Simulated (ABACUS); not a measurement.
**Cu3N in ABACUS: the effect of functional**

Crystal: Cu3N.

```
CELL_PARAMETERS angstrom
3.78145 0.00000 0.00000
0.00000 3.78145 0.00000
0.00000 0.00000 3.78145
ATOMIC_POSITIONS crystal
Cu 0.00000 0.00000 0.50000
Cu 0.00000 0.50000 0.00000
Cu 0.50000 0.00000 0.00000
N 0.00000 0.00000 0.00000
```

The cell isn't the ideal one: volume scaled by 0.98.

Alike in all runs:

| Item | Value |
| --- | --- |
| Program | ABACUS 3.10.1 |
| Task | equation of state |
| Potentials or basis | SG15 ONCV 1.2 PBE |
| Cutoff | 1252 eV |
| Density cutoff | 5007 eV |
| Basis | plane waves |
| k mesh | 5 × 5 × 5 |
| Occupations | fermi-dirac, width 0.05 eV |
| Spin | no spin polarisation |

```tsv
functional	pressure (GPa)
LDA	?
PBEsol	-1.6
revPBE	8.1
RPBE	9.2
```

Q: What does the run with functional LDA give?

A: Pressure -7.0 GPa.

Caveats: the potentials were made for another functional, which shifts forces and pressure.

Runs at the PBE level aren't shown here.

Wall times with 4 atoms in the input: LDA equation of state, 42 s; revPBE equation of state, 51 s; PBEsol equation of state, 55 s; RPBE equation of state, 67 s. They ran on 4 MPI ranks of AMD EPYC 7571. Each time covers all that its run computed. The hosts were shared, so the times are rough.
